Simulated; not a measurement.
**MgTe: the effect of functional**

Crystal: MgTe.

```
CELL_PARAMETERS angstrom
4.60865 0.00000 0.00000
-2.30432 3.99121 0.00000
0.00000 0.00000 7.47376
ATOMIC_POSITIONS crystal
Te 0.66667 0.33333 0.88500
Te 0.33333 0.66667 0.38500
Mg 0.66667 0.33333 0.50000
Mg 0.33333 0.66667 0.00000
```

The cell isn't the ideal one: volume scaled by 1.06.

Alike in all runs:

```yaml
Program: an electronic-structure code
Task: single point
Potentials_or_basis: all-electron LAPW, scalar-relativistic
Cutoff: 182 eV (chosen from the basis error)
Basis_error_allowed: 0.002 eV/atom
k_mesh: 7 × 7 × 4
Occupations: fermi-dirac, width 0.05 eV
Spin: no spin polarisation
```

```csv
functional,gap on the mesh (eV),pressure (GPa),largest force (eV/Å)
LDA,?,?,?
PBEsol,2.18,-1.0,0.19
r2SCAN,2.99,-0.6,0.21
```

Task: What does the run with functional LDA give?

Result: gap on the mesh 2.06 eV; pressure -2.1 GPa; largest force 0.19 eV/Å.

Caveats: spin-orbit coupling is left out, which moves the levels of the heavy elements.

Wall-clock times with 4 atoms in the input: LDA single point, 19 s; PBEsol single point, 20 s; r2SCAN single point, 22 s. They ran on 2 threads of Arm Neoverse V1. Each time covers all that its run computed. The hosts were shared with other jobs. The program was a development build.
